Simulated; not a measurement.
**What is wrong with this input? (YOF)**

The input below was meant for crystalline YOF, with PBE, plane waves and PAW.

```yaml
crystal:
  lattice:
    - [3.83226895, 0.0, 0.0]
    - [0.0, 3.83226895, 0.0]
    - [0.0, 0.0, 5.44665878]
  atoms:
    - { symbol: "Y", position: [0.5, 0.0, 0.71147552] }
    - { symbol: "Y", position: [0.0, 0.5, 0.28852448] }
    - { symbol: O, position: [0.0, 0.0, 0.5] }
    - { symbol: O, position: [0.5, 0.5, 0.5] }
    - { symbol: F, position: [0.5, 0.5, 0.0] }
    - { symbol: F, position: [0.0, 0.0, 0.0] }
basis:
  ecutwfc: 90
kpoints:
  mp_grid: { grid: [6, 6, 4] }
hamiltonian:
  xc: pbe
scf:
  occupations: { method: gaussian, width: 0.02 }
  max_iter: 56
output:
  forces: true
  stress: true
  eigenvalues: true
```

Command:

```bash
dft run input.yaml --threads 1 --pin off --max-ram 2560MiB --backend cpu --events-out ev --progress --plain --runs-dir out
```

The program printed (HF is the Harris–Foulkes energy, dr2 the density residual in eV):

```text
Warning: basis.ecutwfc = 90 eV is below the records' recommended 420 eV, and the density's cutoff is lower with it unless basis.ecutrho_ratio is high enough to keep the records' density cutoff: compare with a run at a higher cutoff
Pseudopotential: Y, paw, valence charge 11, recommended cutoff 420 eV (normal)
Pseudopotential: O, paw, valence charge 6, recommended cutoff 420 eV (normal)
Pseudopotential: F, paw, valence charge 7, recommended cutoff 420 eV (normal)
Crystal: 6 atoms, lattice volume = 79.991 Å³
Basis set: ecut = 90 eV, 145 PW (Γ), exchange–correlation on 24×24×36 points (8 copies of the dense FFT grid, shifted against one another)
Bands: 30, of which v1, the nominal top of the filled ones, is band 24 counted from 1 (23 counted from 0)
Symmetry: 16 space group operations
Space group: P4/nmm (ITA 129), of the structure as read, at distance tolerance 4.3e-5 Å
k-points: 30 of 144
Initial density: superposition of atomic densities, corrected by the library's trained network
SCF iter   1: HF=-10213.692430 eV  Δρ=7.62e-1  dr2=2.98e2
SCF iter   2: HF=-10062.147786 eV  Δρ=1.02e-1  dr2=1.20e1
SCF iter   3: HF=-10058.469323 eV  Δρ=4.43e-2  dr2=2.26e0
SCF iter   4: HF=-10057.831086 eV  Δρ=1.89e-2  dr2=4.47e-1
automatic band count: iteration 4 solves 29 bands in place of 30: the levels show a gap, and the empty bands left out lie too high to hold charge; the band table lists the bands solved (type scf.n_extra_bands for more)
   ...
automatic band count: iteration 5 solves 28 bands in place of 29: the levels show a gap, and the empty bands left out lie too high to hold charge; the band table lists the bands solved (type scf.n_extra_bands for more)
SCF iter   9: HF=-10057.739422 eV  Δρ=1.72e-4  dr2=2.16e-5
SCF iter  10: HF=-10057.739422 eV  Δρ=3.01e-5  dr2=7.21e-7
SCF iter  11: F=-10057.739422 eV  HF=-10057.739422 eV  Δρ=3.51e-6  dr2=6.49e-9
SCF 1 converged in 11 iterations: F = -10057.739422 eV  dr2 = 6.49e-9
SCF converged after 11 iterations
Free energy (F): -10057.739422 eV
E sigma→0 (E₀):  -10057.739422 eV
Fermi energy:    13.710587 eV
--- Forces (eV/Å), atoms counted from 1 ---
  atom   1  Y      0.00000000     0.00000000    -4.74058903
  atom   2  Y     -0.00000000     0.00000000     4.74058903
  atom   3  O      0.00000000     0.00000000    -0.00000000
  atom   4  O     -0.00000000     0.00000000     0.00000000
  atom   5  F      0.00000000     0.00000000     0.00000000
  atom   6  F     -0.00000000     0.00000000    -0.00000000
--- Stress (GPa, compression-positive) ---
       41.876567       0.000000       0.000000
        0.000000      41.876567       0.000000
        0.000000       0.000000      41.666240
  P = ⅓ Tr σ = 41.8065 GPa (418.065 kbar)
```

Question: The run converged, but its numbers aren't those of the intended crystal and state. Why?

Answer: The fault is a cutoff far under the potentials' need. The plane waves can't represent the pseudo-wavefunctions. The cure is the recommended cutoff.

Fix (which also takes the iteration limit of the reference run):

```diff
 basis:
-  ecutwfc: 90
+  ecutwfc: 420
 scf:
-  max_iter: 56
```

With the mended input the run converges and gives a pressure of 3.02 GPa, a gap on the mesh of 5.15 eV. The faulty run's energy lay 67.31 eV per atom higher.

Time of the mended run: 3.4 s on 1 thread of Intel(R) Xeon(R) Platinum 8488C (Sapphire Rapids), with other jobs on the host, peak memory 0.42 GiB.